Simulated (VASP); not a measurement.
# FeNi (Tetrataenite) (P4/mmm) in VASP: notebook

The runs below take FeNi (Tetrataenite) through single point, with PBE.

Program: VASP 6.6.1. These are calculated values, not measurements. Logs are shortened: lines on timing, memory, paths and dates and some standing lists are left out, and cuts for length are marked.

### 1 The structure

Symmetry: P4/mmm, No. 123, tetragonal system. Conventional cell: a = 2.533 Å, b = 2.533 Å, c = 3.582 Å, α = 90.00°, β = 90.00°, γ = 90.00°. Ni (site symmetry 4/mmm) is surrounded by 8 Fe at 2.53 Å and 4 Ni at 2.53 Å. Fe (site symmetry 4/mmm) has 8 Ni at 2.53 Å and 4 Fe at 2.53 Å as nearest neighbours.

### 2 Single point, PBE, collinear spin, ferromagnetic start

INCAR reads:

```
SYSTEM = FeNi
PREC = Accurate
ENCUT = 460
EDIFF = 1E-6
ISMEAR = 0
SIGMA = 0.02
LREAL = .False.
LASPH = .True.
NELM = 100
ALGO = Normal
ISIF = 2
LWAVE = .False.
LCHARG = .False.
ISPIN = 2
MAGMOM = 1 3
LORBIT = 11
LMAXMIX = 4
GGA = PE
NBANDS = 20
ADDGRID = .False.
```

KPOINTS reads:

```
Automatic mesh
0
Gamma
  16 16 11
  0 0 0
```

POSCAR reads:

```
FeNi
1.0
    2.5330000000      0.0000000000      0.0000000000
    0.0000000000      2.5330000000      0.0000000000
    0.0000000000      0.0000000000      3.5820000000
Ni Fe
1 1
Direct
    0.5000000000      0.5000000000      0.5000000000
    0.0000000000      0.0000000000      0.0000000000
```

Potentials or basis: VASP PAW PBE potentials, release 64 (Ni, Fe).

Started as:

```
$ cat potpaw_PBE.64/Ni/POTCAR potpaw_PBE.64/Fe/POTCAR > POTCAR
$ mpirun -np 1 vasp_std > vasp.out
```

OUTCAR:

```text
SYSTEM = FeNi
   PREC = Accurate
   ENCUT = 460
   EDIFF = 1E-6
   ISMEAR = 0
   LREAL = .False.
   LASPH = .True.
   NELM = 100
   ISIF = 2
   ISPIN = 2
   LORBIT = 11
   GGA = PE

 Found    270 irreducible k-points:

 Following reciprocal coordinates:
            Coordinates               Weight
  0.000000  0.000000  0.000000      1.000000
  0.062500  0.000000  0.000000      4.000000
  0.125000  0.000000  0.000000      4.000000
  0.187500  0.000000  0.000000      4.000000
  0.250000  0.000000  0.000000      4.000000
  0.312500  0.000000  0.000000      4.000000
   k-points           NKPTS =    270   k-points in BZ     NKDIM =    270   number of bands    NBANDS=     20
   number of dos      NEDOS =    301   number of ions     NIONS =      2
   total plane-waves  NPLWV =   9072
   dimension x,y,z NGX =    18 NGY =   18 NGZ =   28
   dimension x,y,z NGXF=    36 NGYF=   36 NGZF=   56
   ions per type =               1   1
   NGX,Y,Z   is equivalent  to a cutoff of  11.81, 11.81, 13.00 a.u.
   NGXF,Y,Z  is equivalent  to a cutoff of  23.63, 23.63, 25.99 a.u.
 SYSTEM =  FeNi
   PREC   = accura    normal or accurate (medium, high low for compatibility)
   ISTART =      0    job   : 0-new  1-cont  2-samecut
   ICHARG =      2    charge: 1-file 2-atom 10-const
   ISPIN  =      2    spin polarized calculation?
   LNONCOLLINEAR =      F non collinear calculations
   LSORBIT =      F    spin-orbit coupling
   LASPH  =      T    aspherical Exc in radial PAW
   ENCUT  =  460.0 eV  33.81 Ry    5.81 a.u.   4.43  4.43  6.26*2*pi/ulx,y,z
   NELM   =    100;   NELMIN=  2; NELMDL= -5     # of ELM steps
   EDIFF  = 0.1E-05   stopping-criterion for ELM
[... 12 lines left out ...]
   EMIN   =  10.00;   EMAX   =-10.00  energy-range for DOS
   EFERMI =   0.00;   METHOD = LEGACY
   ISMEAR =     0;   SIGMA  =   0.02  broadening in eV -4-tet -1-fermi 0-gaus
   EFERMI_NEDOS =   21; number of points for ismear=-14 and -15
   IALGO  =     38    algorithm
[... 12 lines left out ...]
   LRPA    =     F    only Hartree local field effects (RPA)
 spin polarized calculation
 Gauss-broadening in eV      SIGMA  =   0.02
  energy-cutoff  :      460.00
  volume of cell :       22.98
 maximum number of plane-waves:       537
 NGX is ok and might be reduce to    18
   NGX =  9   NGY =  9   NGZ = 13

 number of electron      17.9999995 magnetization       3.2754933

 Free energy of the ion-electron system (eV)
  ---------------------------------------------------
  ext. energy  EPLUGINS =         0.00000000
  ---------------------------------------------------
  free energy    TOTEN  =       -13.83924164 eV

  energy without entropy =      -13.83894500  energy(sigma->0) =      -13.83909332

 E-fermi :   7.3584     XC(G=0): -12.9876

 val. band max:        7.3552332590   @ k =   0.5000   0.3125   0.0000
 cond. band min:       7.3594141934   @ k =   0.3125   0.0000   0.4545
 fundamental gap:      0.0041809344
 Fermi energy:         7.3584161275

 spin component 1

 k-point     1 :       0.0000    0.0000    0.0000
  band No.  band energies     occupation
      1      -1.3491      1.00000
      2       2.3687      1.00000
      3       3.0203      1.00000
      4       4.8147      1.00000
      5       4.8147      1.00000
      6       4.8437      1.00000
[... 12 lines left out ...]
     19      33.8725      0.00000
     20      33.9261      0.00000

 k-point     2 :       0.0625    0.0000    0.0000
  band No.  band energies     occupation
      1      -1.2495      1.00000
      2       2.4214      1.00000
      3       3.0572      1.00000
      4       4.7834      1.00000
      5       4.8364      1.00000
      6       4.8721      1.00000
[... 12 lines left out ...]
     19      32.6616      0.00000
     20      33.1944      0.00000
[... 51 lines left out ...]
      3       3.5182      1.00000
      4       4.3994      1.00000
      5       5.0362      1.00000
      6       5.1420      1.00000
[... 12 lines left out ...]
     19      33.4687      0.00000
     20      34.7725      0.00000

 k-point     6 :       0.3125    0.0000    0.0000
  band No.  band energies     occupation
      1       0.9222      1.00000
      2       3.3610      1.00000
      3       3.6838      1.00000
      4       4.2330      1.00000
      5       4.8540      1.00000
      6       4.9645      1.00000
[... 12 lines left out ...]
     19      33.4537      0.00000
     20      34.3726      0.00000

 [... further k-points ...]

 spin component 2

 k-point     1 :       0.0000    0.0000    0.0000
  band No.  band energies     occupation
      1      -1.2723      1.00000
      2       3.5259      1.00000
      3       4.2023      1.00000
      4       6.0516      1.00000
      5       6.0516      1.00000
      6       6.4920      1.00000
[... 12 lines left out ...]
     19      34.1441      0.00000
     20      34.1637      0.00000

 k-point     2 :       0.0625    0.0000    0.0000
  band No.  band energies     occupation
      1      -1.1725      1.00000
      2       3.5824      1.00000
      3       4.2355      1.00000
      4       6.0073      1.00000
      5       6.0700      1.00000
      6       6.5244      1.00000
[... 12 lines left out ...]
     19      32.8893      0.00000
     20      33.5182      0.00000
[... 51 lines left out ...]
      3       4.6070      1.00000
      4       5.4826      1.00000
      5       6.3115      1.00000
      6       6.5286      1.00000
[... 12 lines left out ...]
     19      33.5037      0.00000
     20      34.8057      0.00000

 k-point     6 :       0.3125    0.0000    0.0000
  band No.  band energies     occupation
      1       1.0432      1.00000
      2       4.6013      1.00000
      3       4.7007      1.00000
      4       5.2746      1.00000
      5       6.3946      1.00000
      6       6.4238      1.00000
[... 12 lines left out ...]
     19      33.4884      0.00000
     20      34.3903      0.00000

 [... further k-points ...]
[... 5 lines left out ...]
  --------------------------------------------------------------------------------------
  -------------------------------------------------------------------------------------
  Total       -0.4890274     -0.4890274     -0.3158943      0.0000000      0.0000000     -0.0000000
  in kB      -34.0916317    -34.0916317    -22.0219834      0.0000000      0.0000000     -0.0000000
  external PRESSURE =     -30.0684156 kB  Pullay stress =       0.0000000 kB

 VOLUME and BASIS-vectors are now :
 -----------------------------------------------------------------------------
  energy-cutoff  :      460.00
  volume of cell :       22.98
      direct lattice vectors                 reciprocal lattice vectors
     2.533000000  0.000000000  0.000000000     0.394788788  0.000000000  0.000000000
     0.000000000  2.533000000  0.000000000     0.000000000  0.394788788  0.000000000
     0.000000000  0.000000000  3.582000000     0.000000000  0.000000000  0.279173646

 POSITION                                       TOTAL-FORCE (eV/Angst)
 -----------------------------------------------------------------------------------
      1.26650      1.26650      1.79100         0.000000      0.000000      0.000000
      0.00000      0.00000      0.00000         0.000000      0.000000      0.000000
 -----------------------------------------------------------------------------------
    total drift:                                0.000000     -0.000000     -0.000000

  FREE ENERGIE OF THE ION-ELECTRON SYSTEM (eV)
  ---------------------------------------------------
  free  energy   TOTEN  =       -13.8392416389 eV

  energy  without entropy=      -13.8389449999  energy(sigma->0) =      -13.83909332

 total charge

# of ion       s       p       d       tot
------------------------------------------
    1        0.506   0.513   8.305   9.325
    2        0.466   0.488   6.172   7.126
--------------------------------------------------
tot          0.972   1.001  14.478  16.451

 magnetization (x)

# of ion       s       p       d       tot
------------------------------------------
    1       -0.029  -0.066   0.718   0.624
    2        0.001  -0.023   2.691   2.669
--------------------------------------------------
tot         -0.028  -0.089   3.410   3.292
```

OSZICAR:

```text
N       E                     dE             d eps       ncg     rms          rms(c)
DAV:   1     0.792595932651E+02    0.79260E+02   -0.78331E+03 23856   0.114E+03
DAV:   2    -0.117065116703E+02   -0.90966E+02   -0.81610E+02 21912   0.205E+02
DAV:   3    -0.157995388732E+02   -0.40930E+01   -0.39268E+01 24136   0.534E+01
DAV:   4    -0.158418321200E+02   -0.42293E-01   -0.42270E-01 24796   0.501E+00
DAV:   5    -0.158428295944E+02   -0.99747E-03   -0.99744E-03 24192   0.752E-01    0.147E+01
DAV:   6    -0.142720968160E+02    0.15707E+01   -0.79497E+00 23936   0.573E+01    0.949E+00
DAV:   7    -0.141215645375E+02    0.15053E+00   -0.20892E+00 26160   0.335E+01    0.816E+00
DAV:   8    -0.139004325377E+02    0.22113E+00   -0.11528E+00 27816   0.268E+01    0.464E+00
DAV:   9    -0.138503987490E+02    0.50034E-01   -0.11383E-01 33004   0.778E+00    0.168E+00
DAV:  10    -0.138394547203E+02    0.10944E-01   -0.99437E-03 33788   0.185E+00    0.470E-01
DAV:  11    -0.138392444030E+02    0.21032E-03   -0.10898E-03 28212   0.378E-01    0.154E-01
DAV:  12    -0.138392448731E+02   -0.47001E-06   -0.12960E-04 28192   0.299E-01    0.730E-02
DAV:  13    -0.138392392326E+02    0.56405E-05   -0.24221E-05 33220   0.907E-02    0.276E-02
DAV:  14    -0.138392411269E+02   -0.18943E-05   -0.20875E-06 20924   0.187E-02    0.943E-03
DAV:  15    -0.138392416389E+02   -0.51197E-06   -0.84544E-07 14528   0.119E-02
   1 F= -.13839242E+02 E0= -.13839093E+02  d E =-.296639E-03  mag=     3.2758
```

stdout:

```text
POSCAR found type information on POSCAR NiFe
 POSCAR found :  2 types and       2 ions
 scaLAPACK will be used
 LDA part: xc-table for (Slater+PW92), standard interpolation
 POSCAR, INCAR and KPOINTS ok, starting setup
 FFT: planning ... GRIDC
 FFT: planning ... GRID_SOFT
 FFT: planning ... GRID
 WAVECAR not read
 entering main loop
```

Wall time 95 s (1 thread of Intel Xeon 6975P-C (Granite Rapids), shared host); peak memory 0.27 GiB.

These settings aren't checked as converged: the numbers below hold their error.

What came out:

| Property | Result |
| --- | --- |
| Free energy | -13.8392 eV |
| Pressure | -3.0 GPa |
| Band gap on the k mesh | none (metal or under the smearing width) |
| Net moment | 3.28 μB per cell |
| Site moments | Ni +0.62; Fe +2.67 μB |
| Valence electrons inside the program's atomic spheres | Ni 9.32; Fe 7.13 |

### 3 Single point, PBE, collinear spin, ferromagnetic start

INCAR is that of step 2.

KPOINTS is that of step 2.

POSCAR reads:

```
FeNi
1.0
    2.5330000000      0.0000000000      0.0000000000
    0.0000000000      2.5330000000      0.0000000000
    0.0000000000      0.0000000000      3.5820000000
Ni Fe
1 1
Direct
    0.5339710000      0.5117440000      0.5320560000
   -0.0338950000     -0.0032900000      0.0206200000
```

Potentials or basis: VASP PAW PBE potentials, release 64 (Ni, Fe).

Started as:

```
$ cat potpaw_PBE.64/Ni/POTCAR potpaw_PBE.64/Fe/POTCAR > POTCAR
$ mpirun -np 1 vasp_std > vasp.out
```

Wall time 7 min (1 thread of Intel Xeon 6975P-C (Granite Rapids), shared host); peak memory 0.87 GiB.

These settings aren't checked as converged: the numbers below hold their error.

Results:

- Free energy: -13.7692 eV
- Pressure: -1.4 GPa
- Largest force: 0.807 eV/Å
- Band gap on the k mesh: none (metal or under the smearing width)
- Net moment: 3.28 μB per cell
- Site moments: Ni +0.63; Fe +2.66 μB
- Valence electrons inside the program's atomic spheres: Ni 9.34; Fe 7.14

### 4 The reference run

An earlier run on the cell as given: functional PBE; potentials or basis VASP PAW PBE potentials, release 64 (Ni, Fe); cutoff 520 eV; k mesh 10 × 10 × 8; occupations fermi-dirac, width 0.05 eV; collinear spin, ferromagnetic start; starting moments [1.0, 3.0] μB.

- Pressure: -2.6 GPa
- Band gap on the k mesh: none (metal or under the smearing width)
- Net moment: 3.31 μB per cell
- Site moments: Ni +0.64; Fe +2.69 μB
- Valence electrons inside the program's atomic spheres: Ni 9.32; Fe 7.12
